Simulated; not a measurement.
Notes on AlAgSe$_{2}$

```
Ag Se Al
1.0
     0.00000    5.90782    0.00000
     5.90782    0.00000    0.00000
     2.95391    2.95391   -5.33152
Ag Se Al
2 4 2
Direct
  0.00000 0.00000 0.00000
  0.75000 0.25000 0.50000
  0.37500 0.39500 0.75000
  0.60500 0.12500 0.25000
  0.87500 0.85500 0.75000
  0.14500 0.62500 0.25000
  0.50000 0.50000 0.00000
  0.25000 0.75000 0.50000
```

Method: PBE, no spin polarisation; PAW, plane waves to 420 eV, 5×5×5 Γ-centred mesh, fermi-dirac occupations (width 0.1 eV), atoms fixed.

Problem. Which orbitals make up the band edges?

Solution. Within 0.7 eV of the edges, the states project mainly on Se p (67 %) and Ag d (26 %) below the gap and on Ag s (32 %), Al s (25 %) and Se s (25 %) above it.

Problem. What is the band gap?

Solution. The gap is 1.12 eV, direct at the points sampled.

Problem. How is the charge shared?

Solution. Bader charges in e: Al +2.11, Ag +0.26, Se -1.19. In the mean Al gives up most and Se takes most.

Problem. Where is the largest force?

Solution. The largest is on Se3 (and as large on other atoms): 0.74 eV/Å, components (0.74, 0.00, 0.00). It makes 56° with the line to a nearest neighbour, Al7 at 2.41 Å.

Problem. Is the cell too large or too small?

Solution. The pressure is 4.9 GPa (compression positive), so with the atoms held at these fractions the cell would first expand.

Origin: a database entry at a rescaled volume.

Cost: the run behind this (8 atoms in its input) took 2.3 min on one thread (processor not recorded). The program was a development build.
